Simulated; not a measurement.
# TiNCl (Pmmn): reference runs

Aim: a first look at TiNCl with PBE, on the cell as given and on a disturbed one.

All numbers are computed with an electronic-structure code; they aren't measurements. Logs are shortened: lines on timing, memory, paths and dates and some standing lists are left out, and cuts for length are marked.

### 1 The structure

The structure is orthorhombic, space group Pmmn (No. 59). Conventional cell: a = 3.258 Å, b = 3.937 Å, c = 7.803 Å, α = 90.00°, β = 90.00°, γ = 90.00°. Around Ti (site symmetry mm2) lie 4 N at 2.01 Å. Cl (site symmetry mm2) has 2 Ti at 2.42 Å as nearest neighbours. Around N (site symmetry mm2) lie 4 Ti at 2.01 Å.

### 2 Single point, PBE

input.yaml reads:

```yaml
crystal:
  lattice:
    - [3.258, 0.0, 0.0]
    - [0.0, 3.937, 0.0]
    - [0.0, 0.0, 7.803]
  atoms:
    - { symbol: Ti, position: [0.5, 0.0, 0.9] }
    - { symbol: Ti, position: [0.0, 0.5, 0.1] }
    - { symbol: Cl, position: [0.0, 0.0, 0.67] }
    - { symbol: Cl, position: [0.5, 0.5, 0.33] }
    - { symbol: "N", position: [0.0, 0.0, 0.05] }
    - { symbol: "N", position: [0.5, 0.5, 0.95] }
hamiltonian:
  xc: pbe
  pseudopotentials: { kind: paw }
kpoints:
  mp_grid: { grid: [8, 7, 4] }
scf:
  occupations: { method: fermi_dirac, width: 0.05 }
output:
  forces: true
  stress: true
  eigenvalues: true
```

Potentials or basis: built-in PAW.

Launch:

```bash
> dft run input.yaml --threads 2 --pin off --max-ram 5120MiB --backend cpu --events-out ev --progress --plain --runs-dir out
```

The log of the run:

```text
Warning: RAYON_NUM_THREADS=2 ignored (pool sized by the plan → 2); use --threads N
Engine: dft, x86_64-unknown-linux-gnu
Pseudopotentials: kind: paw
Pseudopotential: Ti, paw, valence charge 12, recommended cutoff 420 eV (normal), Ti.paw
Pseudopotential: Cl, paw, valence charge 7, recommended cutoff 420 eV (normal), Cl.paw
Pseudopotential: N, paw, valence charge 5, recommended cutoff 420 eV (normal), N.paw
Functional definition: PBE
  parameter kappa = 0.804
  parameter beta = 0.06672455060314922
  exchange = pbe_x(kappa = kappa, mu = beta*pi^2/3)
  correlation = pbe_c(beta = beta)
Crystal: 6 atoms, lattice volume = 100.087 Å³
Basis set: ecut = 420 eV, 1977 PW (Γ), exchange–correlation on 48×54×108 points (8 copies of the dense FFT grid, shifted against one another)
Bands: 30, of which v1, the nominal top of the filled ones, is band 24 counted from 1 (23 counted from 0)
Symmetry: 8 space group operations
Space group: Pmmn (ITA 59), of the structure as read, at distance tolerance 4.6e-5 Å
k-points: 60 of 224
Non-local potential: Ti, projectors of the file, l = 0: 3, l = 1: 2, l = 2: 3, l = 3: 1
Non-local potential: Cl, projectors of the file, l = 0: 2, l = 1: 2, l = 2: 2
Non-local potential: N, projectors of the file, l = 0: 2, l = 1: 2, l = 2: 1
PAW form: soft (Blöchl's): semilocal exchange-correlation on the pseudo side does not see the compensation charge
PAW one-centre angular grid: Ti, 590 points (default); XC on 64 Gauss nodes
PAW one-centre angular grid: Cl, 110 points (default); XC on 64 Gauss nodes
PAW one-centre angular grid: N, 110 points (default); XC on 64 Gauss nodes
Initial density: superposition of atomic densities (neutral atoms: chi_scale 0, normalization atom), corrected by the library's trained network
Initial wavefunctions: pseudopotential atomic-orbital guess
Functional: x = pbe(κ = 0.804, μ = 0.2195149727645171), c = pbe(β = 0.06672455060314922)
SCF iter   1: F=—  HF=-7935.590421 eV  |F-HF|=—  |Δ(HF+E_count)|=         —  Δρ=3.48e-3  dr2=1.21e-2  ethr=1.77e-3  ⟨swp⟩=6.0  Hψ=7791  notcnv=0
preconditioner: auto → Resta (q_TF=auto, 2.414 Å⁻¹)  ε∞=7.7  [insulator: Δε(μ)=0.670 eV  Ē_g=8.089 eV  σ=0.050 eV  W_gap=1.00  n_scr=20 (ndim 8)  ℏωp=21.0 eV  f_vac=0.109  D(μ)=0.00/eV (n_scr^D=0)  ε∞_Penn≈7.7]
SCF iter   2: F=—  HF=-7935.590407 eV  |F-HF|=—  |Δ(HF+E_count)|=   1.42e-5  Δρ=2.10e-3  dr2=3.41e-3  ethr=2.52e-5  ⟨swp⟩=2.0  Hψ=3361  notcnv=0  defer=42
SCF iter   3: F=—  HF=-7935.590332 eV  |F-HF|=—  |Δ(HF+E_count)|=   7.50e-5  Δρ=1.02e-3  dr2=6.76e-4  ethr=7.11e-6  ⟨swp⟩=2.0  Hψ=2482  notcnv=0  defer=42
SCF iter   4: F=—  HF=-7935.590602 eV  |F-HF|=—  |Δ(HF+E_count)|=   2.70e-4  Δρ=3.57e-4  dr2=1.17e-4  ethr=1.41e-6  ⟨swp⟩=2.2  Hψ=2279  notcnv=0  defer=42
SCF iter   5: F=—  HF=-7935.590652 eV  |F-HF|=—  |Δ(HF+E_count)|=   4.98e-5  Δρ=6.92e-5  dr2=8.87e-6  ethr=2.43e-7  ⟨swp⟩=2.0  Hψ=2382  notcnv=0  defer=42
SCF iter   6: F=—  HF=-7935.590629 eV  |F-HF|=—  |Δ(HF+E_count)|=   2.28e-5  Δρ=1.39e-5  dr2=3.98e-7  ethr=1.85e-8  ⟨swp⟩=2.0  Hψ=2565  notcnv=0  defer=42
SCF iter   7: F=-7935.590629 eV  HF=-7935.590629 eV  |F-HF|=1.18e-8  |Δ(HF+E_count)|=   1.82e-7  Δρ=4.04e-6  dr2=2.29e-8  ethr=2.08e-10  ⟨swp⟩=7.7  Hψ=7714  notcnv=0
SCF 1 converged in 7 iterations: F = -7935.590629 eV  dr2 = 2.29e-8
SCF converged after 7 iterations
Free energy (F): -7935.590629 eV
Harris-Foulkes:  -7935.590629 eV  (|F-HF|=1.18e-8)
Internal energy: -7935.590574 eV  (E = F + TS)
E sigma→0 (E₀):  -7935.590602 eV
Entropy (-TS):   -0.000055 eV (-0.009 meV/atom)
Fermi energy:    6.967038 eV
--- Per-component energies (eV) ---
  E_band       = -502.086525
  E_kinetic    = 1130.073087
  E_local      = -4975.183425  (includes V_loc(G=0)·N_el)
  E_nonlocal   = 157.026519
  E_hartree    = 2098.856528
  E_xc         = -532.063201
  E_vxc        = -644.264689  (∫ρ·V_xc dr)
  E_paw        = -3664.243662  (= ΣΔE_a)
  E_vpaw       = -367.454298  (= ΣTr[D̂ρ^β])
  E_aug_tail   = 0.000699  (compensation charges beyond the density's cutoff)
  E_ewald      = -2150.057120
  E_smearing   = -0.000055  (= −TS)
  E_closure    = -0.000000  (closes the sum)
  Σ components = -7935.590629   (vs F -7935.590629, Δ=0.00e0)
--- Forces (eV/Å), atoms counted from 1 ---
  atom   1  Ti    -0.00000000     0.00000000     0.52090396
  atom   2  Ti     0.00000000     0.00000000    -0.52090396
  atom   3  Cl    -0.00000000     0.00000000    -0.38675995
  atom   4  Cl     0.00000000     0.00000000     0.38675995
  atom   5  N      0.00000000     0.00000000    -0.05048366
  atom   6  N     -0.00000000     0.00000000     0.05048366
  max |Σ_I F_I| component: 0.00e0 eV/Å
--- Stress (GPa, compression-positive) ---
        2.221318       0.000000      -0.000000
        0.000000       1.525198      -0.000000
       -0.000000      -0.000000       3.594526
  P = ⅓ Tr σ = 2.4470 GPa (24.470 kbar)
--- Band table (eV; the first three rows and the last of 60) ---
  k-point 0: bands = ["-50.6633", "-50.5948", "-27.0262", "-26.9884", "-26.8774", "-26.8770", "-26.7494", "-26.7335", "-8.8264", "-8.2637", "-7.5744", "-6.5685", "1.6924", "2.2550", "2.2851", "2.6579", "3.6288", "3.9769", "3.9871", "4.2570", "4.6115", "4.8904", "5.7747", "6.6600", "7.2742", "8.3399", "8.8313", "8.8675", "8.9457", "9.5577"]
  k-point 1: bands = ["-50.6633", "-50.5948", "-27.0262", "-26.9884", "-26.8774", "-26.8770", "-26.7494", "-26.7335", "-8.7740", "-8.3663", "-7.5193", "-6.5703", "1.5098", "2.2552", "2.5684", "2.6627", "3.5942", "3.9435", "4.0252", "4.2972", "4.6858", "4.6936", "5.7212", "6.6598", "7.2743", "8.3346", "8.7825", "8.8616", "8.9456", "9.6020"]
  k-point 2: bands = ["-50.6633", "-50.5948", "-27.0262", "-26.9884", "-26.8774", "-26.8770", "-26.7494", "-26.7335", "-8.6844", "-8.4982", "-7.4721", "-6.5720", "1.3917", "2.2555", "2.6679", "2.8026", "3.5622", "3.9164", "4.1488", "4.3312", "4.3971", "4.7639", "5.6612", "6.6598", "7.2743", "8.3294", "8.7382", "8.8585", "8.9454", "9.6418"]
  k-point 59: bands = ["-50.6157", "-50.6157", "-27.0985", "-27.0985", "-26.9193", "-26.9193", "-26.7702", "-26.7702", "-7.8691", "-7.8691", "-6.3942", "-6.3942", "1.1407", "1.1407", "2.2082", "2.2082", "3.1418", "3.1418", "3.4051", "3.4051", "4.2623", "4.2623", "4.6682", "4.6682", "8.6433", "8.6433", "8.7412", "8.7412", "9.5711", "9.5711"]
```

Run time: 2.3 s. Hardware: 2 threads of INTEL XEON PLATINUM 8581C at 2.30GHz (Emerald Rapids), shared host; peak memory 0.49 GiB.

Results:

```yaml
Free_energy: -7935.5906 eV
Pressure: 2.4 GPa
Largest_force: 0.521 eV/Å
Band_gap_on_the_k_mesh: 0.61 eV, direct
```

Forces on the atoms (eV/Å):
```
Ti   0.000  0.000  0.521
Ti   0.000  0.000 -0.521
Cl   0.000  0.000 -0.387
Cl   0.000  0.000  0.387
N    0.000  0.000 -0.050
N    0.000  0.000  0.050
```

Levels at points of the mesh, in eV from the valence-band top:
```csv
k point,band 20,band 21,band 22,band 23,band 24,band 25,band 26,band 27,band 28,band 29
"(0.00, 0.00, 0.00)",-2.40,-2.05,-1.77,-0.89,0.00,0.61,1.68,2.17,2.21,2.29
"(0.00, 0.00, -0.50)",-2.33,-2.26,-1.90,-1.00,0.00,0.61,1.67,2.08,2.20,2.29
"(-0.50, 0.00, 0.00)",-3.00,-1.84,-1.84,-1.24,-1.24,1.99,1.99,2.10,2.10,2.32
"(-0.50, 0.00, -0.50)",-3.13,-1.84,-1.84,-1.27,-1.27,1.95,1.95,2.08,2.08,2.33
```

Caveat: odd divisions of the mesh miss points on the zone boundary, where band edges often lie, so the gap on the mesh can be too wide.

### 3 Single point, PBE (atoms moved at random, drawn with an rms of 0.05 Å)

input.yaml reads:

```yaml
crystal:
  lattice:
    - [3.258, 0.0, 0.0]
    - [0.0, 3.937, 0.0]
    - [0.0, 0.0, 7.803]
  atoms:
    - { symbol: Ti, position: [0.510304, 0.005934, 0.904143] }
    - { symbol: Ti, position: [0.007788, 0.497968, 0.097004] }
    - { symbol: Cl, position: [-0.008064, -0.004179, 0.679579] }
    - { symbol: Cl, position: [0.491499, 0.488397, 0.329017] }
    - { symbol: "N", position: [-0.007938, -0.002089, 0.049572] }
    - { symbol: "N", position: [0.502845, 0.496153, 0.95001] }
hamiltonian:
  xc: pbe
  pseudopotentials: { kind: paw }
kpoints:
  mp_grid: { grid: [8, 7, 4] }
scf:
  occupations: { method: fermi_dirac, width: 0.05 }
output:
  forces: true
  stress: true
  eigenvalues: true
  write_density: true
  write_potential: true
  elf: true
  volumetric_format: npy
```

Potentials or basis: built-in PAW.

Launch:

```bash
> dft run input.yaml --threads 2 --pin off --max-ram 5120MiB --backend cpu --events-out ev --progress --plain --runs-dir out
```

Run time: 8.7 s. Hardware: 2 threads of INTEL XEON PLATINUM 8581C at 2.30GHz (Emerald Rapids), shared host; peak memory 0.58 GiB.

The run converged. Its results:

```yaml
Free_energy: -7935.5382 eV
Pressure: 4.7 GPa
Largest_force: 1.010 eV/Å
Band_gap_on_the_k_mesh: 0.80 eV, direct
```

Forces on the atoms (eV/Å):
```
Ti  -0.236 -0.269  0.313
Ti  -0.077  0.011 -0.025
Cl   0.102 -0.006 -1.005
Cl   0.088  0.045  0.328
N    0.409  0.021  0.347
N   -0.287  0.197  0.043
```

Stress tensor (GPa, compression positive):
```
 4.12 -0.08  0.58
-0.08  3.26  0.39
 0.58  0.39  6.59
```

Levels at points of the mesh, in eV from the valence-band top:
```csv
k point,band 22,band 23,band 24,band 25,band 26,band 27
"(0.00, 0.00, 0.00)",-1.57,-0.83,0.00,0.80,1.95,2.27
"(0.00, 0.00, -0.50)",-1.75,-0.93,0.00,0.80,1.94,2.18
"(-0.50, 0.00, 0.00)",-1.63,-1.17,-1.11,2.10,2.12,2.17
"(-0.50, 0.00, -0.50)",-1.63,-1.19,-1.13,2.07,2.09,2.16
```

Caveat: odd divisions of the mesh miss points on the zone boundary, where band edges often lie, so the gap on the mesh can be too wide.
